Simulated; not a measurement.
# ZrS: the cost of one run

Method: DFT PBEsol, scalar-relativistic, plane waves, PAW.

1 further run of the same task is left out (set aside as unsound or not needed).

## (1) Starting point

Symmetry: P4/nmm, No. 129, tetragonal system. The conventional cell has a = 3.550 Å, b = 3.550 Å, c = 6.310 Å, α = 90.00°, β = 90.00°, γ = 90.00°. Zr (site symmetry 4mm) has 4 S at 2.62 Å as nearest neighbours. Around S (site symmetry 4mm) lie 4 Zr at 2.62 Å.

As a file:

```cif
data_structure
_symmetry_space_group_name_H-M 'P 1'
_symmetry_Int_Tables_number 1
_cell_length_a 3.5500
_cell_length_b 3.5500
_cell_length_c 6.3100
_cell_angle_alpha 90.000
_cell_angle_beta 90.000
_cell_angle_gamma 90.000
_cell_volume 79.52
loop_
_atom_site_label
_atom_site_type_symbol
_atom_site_fract_x
_atom_site_fract_y
_atom_site_fract_z
_atom_site_occupancy
Zr1 Zr 0.00000 0.50000 0.19000 1
Zr2 Zr 0.50000 0.00000 0.81000 1
S1 S 0.00000 0.50000 0.69000 1
S2 S 0.50000 0.00000 0.31000 1
```

The structure comes from the Crystallography Open Database.

## (2) Another functional, on a distorted cell: r2SCAN

The change: strain xx, yy, zz, yz, xz, xy = -3.8, -3.8, -3.8, +0.0, +0.0, +0.0 %.

input.yaml reads:

```yaml
crystal:
  lattice:
    - [3.415455, 0.0, 0.0]
    - [0.0, 3.415455, 0.0]
    - [0.0, 0.0, 6.070851]
  atoms:
    - { symbol: Zr, position: [0.0, 0.5, 0.19] }
    - { symbol: Zr, position: [0.5, 0.0, 0.81] }
    - { symbol: S, position: [0.0, 0.5, 0.69] }
    - { symbol: S, position: [0.5, 0.0, 0.31] }
basis:
  ecutwfc: 500
kpoints:
  mp_grid: { grid: [12, 12, 8] }
hamiltonian:
  xc: r2scan
scf:
  occupations: { method: gaussian, width: 0.1 }
output:
  forces: true
  stress: true
  eigenvalues: true
  populations: true
```

Started as:

```bash
$ dft run input.yaml --threads 1 --pin off --max-ram 1331MiB --backend cpu --events-out ev --progress --plain --runs-dir out
```

What time and memory should one allow on 1 thread of an x86-64 CPU, shared host?

About 58 s, with a peak of 0.62 GiB.
